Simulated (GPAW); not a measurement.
A run of GPAW 26.7.0 is set up as follows.

File run.py:

```python
from ase import Atoms
from ase.eos import EquationOfState
from ase.io import Trajectory
from ase.units import GPa
from gpaw import GPAW, PW

atoms = Atoms(['Cd', 'Cd', 'Se', 'S'],
              cell=[[4.2976524075, 0.0, 0.0],
                    [-2.1488262038, 3.7218761616, 0.0],
                    [0.0, 0.0, 7.0078730001]],
              scaled_positions=[[0.3333333333, 0.6666666667, 0.009644],
                                [0.0, 0.0, 0.490227],
                                [0.3333333333, 0.6666666667, 0.625746],
                                [0.0, 0.0, 0.122382]],
              pbc=True)

traj = Trajectory('eos.traj', 'w')
volumes, energies = [], []
for x in [0.94, 0.96, 0.98, 1.0, 1.02, 1.04, 1.06]:
    a = atoms.copy()
    a.set_cell(atoms.cell * x**(1 / 3), scale_atoms=True)
    calc = GPAW(mode=PW(600),
                xc='LDA',
                kpts={'size': (6, 6, 3), 'gamma': True},
                occupations={'name': 'fermi-dirac', 'width': 0.05},
                nbands=31,
                convergence={'density': 1e-05, 'energy': 1e-05},
                maxiter=150,
                txt=f'eos-{x:.2f}.txt')
    a.calc = calc
    energies.append(a.get_potential_energy(force_consistent=True))
    volumes.append(a.get_volume())
    p = -a.get_stress()[:3].mean() / GPa
    calc.write(f'eos-{x:.2f}.gpw')
    traj.write(a)
    print(f'{x:.2f} {volumes[-1]:10.4f} A^3 {energies[-1]:14.6f} eV {p:9.3f} GPa', flush=True)

v0, e0, B = EquationOfState(volumes, energies, eos='birchmurnaghan').fit()
print(f'V0 = {v0:.4f} A^3, E0 = {e0:.6f} eV, B0 = {B / GPa:.2f} GPa')
```

Potentials or basis: the program's PAW data sets (release 1.2.1) made for this functional, pw.

Run with:

```sh
$ OMP_NUM_THREADS=1 python run.py
```

What does it give for the equilibrium volume?

25.38 Å³/atom (rough: see the caveat).

Estimate the bulk modulus at fixed shape and positions.

63 GPa (rough).

Energy against volume, from the lowest point:
| volume (Å³/atom) | energy (meV/atom) |
| --- | --- |
| 26.342 | 0.00 |
| 26.902 | 9.42 |
| 27.463 | 22.31 |
| 28.023 | 38.25 |
| 28.584 | 56.89 |
| 29.144 | 77.90 |
| 29.705 | 100.98 |

Caveat: the minimum lies near or beyond the end of the volumes run; the cell was scaled at fixed shape and fractional positions, which overstates the stiffness of a crystal with free parameters, most of all of layers and chains.

The LDA equation of state behind this (4 atoms in its input) needed 3.4 min on one thread of Arm Neoverse V2. The host was shared with other jobs.
